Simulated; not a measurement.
Relaxed structure of WF6 on the (001) surface of MoS2, one molecule per 34.4 Å² (the molecule's atoms stand last):

```xyz
19
Lattice="6.3059 0.0000 0.0000 -3.1529 5.4611 0.0000 0.0000 0.0000 24.1203" Properties=species:S:1:pos:R:3 pbc="T T T"
S     3.1529    1.8204    8.0000
S     1.5765    4.5509    8.0000
S     0.0000    1.8204    8.0000
S    -1.5765    4.5509    8.0000
Mo    1.5765    0.9121    9.5680
Mo    0.0016    3.6403    9.5667
Mo    4.7294    0.9103    9.5704
Mo    3.1511    3.6402    9.5670
S     3.1525    1.8224   11.1374
S     1.5759    4.5496   11.1377
S     0.0004    1.8229   11.1370
S    -1.5765    4.5496   11.1261
W     1.4783   -0.5862   15.1872
F     2.7714   -1.2192   16.3562
F     0.1740    0.0477   14.0306
F     2.8124    0.0638   14.0742
F     0.1538   -1.2355   16.3118
F     1.4526    1.0370   16.0857
F     1.5033   -2.2053   14.2809
```

The calculation used DFT PBE+D3(BJ), scalar-relativistic, plane waves, PAW. Plane waves to 420 eV, a k mesh through Γ of 3×3×1 on the computed 19-atom cell and Gaussian smearing (0.05 eV); no spin polarisation. A dipole correction removes the field between periodic images along c.

The slab and the molecular layer are also computed alone at these places.

(1) How does the adsorption energy per molecule split into interaction and deformation?

(2) How much charge moves across the plane at z = 12.58 Å, midway between slab and molecule?

## Answers

(1) E_ads = -0.400 eV: interaction of the rigid parts -0.314 eV, deformation of the slab +0.005 eV, deformation of the molecule with its lateral interactions -0.091 eV.

(2) No net charge (under 0.01 e); half the integral of |Δρ| is 0.03 e.

Wall-clock times, where recorded: PBE+D3(BJ) single point (3 runs, 7 to 19 atoms), 3.7 to 17 s each on 4 threads; PBE+D3(BJ) cell relaxation (3 atoms), 31 s on one thread; PBE+D3(BJ) relaxation (4 runs, 7 to 19 atoms), 11 s to 5.5 min each on 4 threads. They ran on various Arm Neoverse and Intel Xeon processors. Each time covers all that its run computed. The hosts were shared, and the program was a development build.
